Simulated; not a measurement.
Crystal: CSO.

```xyz
3
Lattice="2.6007 -3.6279 0.0000 2.6007 3.6279 0.0000 -0.9310 0.0000 4.1416" Properties=species:S:1:pos:R:3 pbc="T T T"
S     0.6916    0.0000    4.1354
O     3.6703    0.0000    1.8075
C     2.7876    0.0000    1.0286
```

The cell comes from a database or a generator and needn't be the stable form of this composition.

Base run:

```yaml
Program: an electronic-structure code
Functional: PBE
Potentials_or_basis: built-in PAW
Cutoff: "420 eV (not typed: the program's choice for these potentials)"
k_mesh: 7 × 7 × 7
Occupations: fermi-dirac, width 0.05 eV
Spin: no spin polarisation
```

Its results: band gap on the k mesh 4.92 eV, indirect (least direct gap 4.99 eV); pressure 0.1 GPa; largest force 0.987 eV/Å.

Q: The run is repeated on the same cell with these changes: functional from PBE to PBEsol. What comes out?

A: Band gap on the k mesh 4.90 eV, indirect (least direct gap 4.98 eV); pressure -0.6 GPa; largest force 1.078 eV/Å.

PBEsol binds more tightly than PBE, so the same cell stands under less pressure.

Caveats: the PAW data sets come from PBE, with cores solved anew for the run's functional, which leaves a small shift of forces and pressure (some runs); forces of over 1 eV/Å show positions far from the minimum, so gaps and moduli don't describe the material at rest (some runs).

Wall-clock times with 3 atoms in the input: PBE band structure, 21 s; PBEsol band structure, 21 s. They ran on 2 threads of Arm Neoverse N1. Launch command: `dft run input.yaml --threads 2 --pin off --max-ram 5632MiB --backend cpu --events-out ev --progress --plain --runs-dir out`. Each time covers all that its run computed. The hosts were shared with other jobs. The program was a development build.
